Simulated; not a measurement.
A surface is cut from this relaxed crystal of LaAl$_{4}$:

```cif
data_structure
_symmetry_space_group_name_H-M 'P 1'
_symmetry_Int_Tables_number 1
_cell_length_a 6.4087
_cell_length_b 6.4087
_cell_length_c 6.4087
_cell_angle_alpha 140.266
_cell_angle_beta 140.239
_cell_angle_gamma 57.471
_cell_volume 106.69
loop_
_atom_site_label
_atom_site_type_symbol
_atom_site_fract_x
_atom_site_fract_y
_atom_site_fract_z
_atom_site_occupancy
Al1 Al 0.61427 0.61427 0.00000 1
Al2 Al 0.38573 0.38573 0.00000 1
Al3 Al 0.24993 0.74993 0.50000 1
Al4 Al 0.75007 0.25007 0.50000 1
La1 La 0.00000 0.00000 0.00000 1
```

Miller indices refer to the conventional cell of Immm (No. 71), a = 4.356 Å, b = 4.359 Å, c = 11.239 Å, α = 90.00°, β = 90.00°, γ = 90.00°.

The (001) slab of 8 planes, 9.7 Å thick with 15 Å of vacuum as cut; outer planes Al (top) and Al (bottom).

Method: DFT PBE, scalar-relativistic, plane waves, PAW. Plane waves to 420 eV, a k mesh through Γ of 8×8×1 on the computed 10-atom cell and Gaussian smearing (0.10 eV); no spin polarisation. The cell repeats along c with a dipole correction in the vacuum.

The slab's inner planes relax by over 3 % too, so it holds no bulk-like region.

With the atoms at the bulk's places:

| Quantity | Value |
| --- | --- |
| Surface energy (mean of both faces) | 1.39 J/m² |
| Work function | 4.38 eV (top), 4.59 eV (bottom) |
| Dipole of the slab along +c, per cell | 0.0219 e·Å |

(1) What changes when all atoms relax?

With no bulk-like middle, the error of these values can't be bounded. Other terminations of this plane can be more stable.

Spin-orbit coupling is left out, which matters for the bands of heavy elements. LaAl4 comes from a database of computed cells and wasn't matched to a measured crystal.

## Answers

(1) The energy falls by 0.045 J/m² a face, and the largest move is 0.16 Å.

```yaml
Surface_energy_mean_of_both_faces: 1.34 J/m²
Work_function: 4.35 eV (top), 4.57 eV (bottom)
Dipole_of_the_slab_along_+c_per_cell: 0.0223 e·Å
```

```tsv
plane (bottom to top)	atoms	spacing to next, bulk (Å)	relaxed (Å)	change (%)	rumpling (Å)
1	Al2	1.525	1.582	+3.7	0.001
2	Al	1.284	1.398	+8.9	0.000
3	La	1.284	1.210	-5.8	0.000
4	Al	1.525	1.553	+1.8	0.000
5	Al2	1.525	1.602	+5.0	0.001
6	Al	1.284	1.088	-15.3	0.000
7	La	1.284	1.545	+20.3	0.000
8	Al				0.000
```

Worked out: the slab's 10 atoms lie 3.176 eV above the same atoms in the bulk. Shared over two faces of 18.99 Å² this is 83.6 meV/Å², and 1 eV/Å² is 16.02 J/m², which gives 1.34 J/m². The top two spacings change in opposite senses (+20.3 and -15.3 %). The faces differ by 0.21 eV because the slab carries a dipole: a dipole layer of p per area A shifts the vacuum level by e·p/(ε0·A) = 180.95 V·Å × 0.0223 e·Å / 18.99 Å² = 0.21 eV.

Wall-clock times, where recorded: PBE single point (2 runs, 5 to 10 atoms), 10 to 31 s each; PBE cell relaxation (5 atoms), 98 s; PBE relaxation (10 atoms), 1.8 min. They ran on 2 threads of Arm Neoverse V1. Launch command: `dft run input.yaml --threads 2 --pin off --max-ram 5632MiB --backend cpu --events-out ev --progress --plain --runs-dir out`. Each time covers all that its run computed. The hosts were shared with other jobs. The program was a development build.
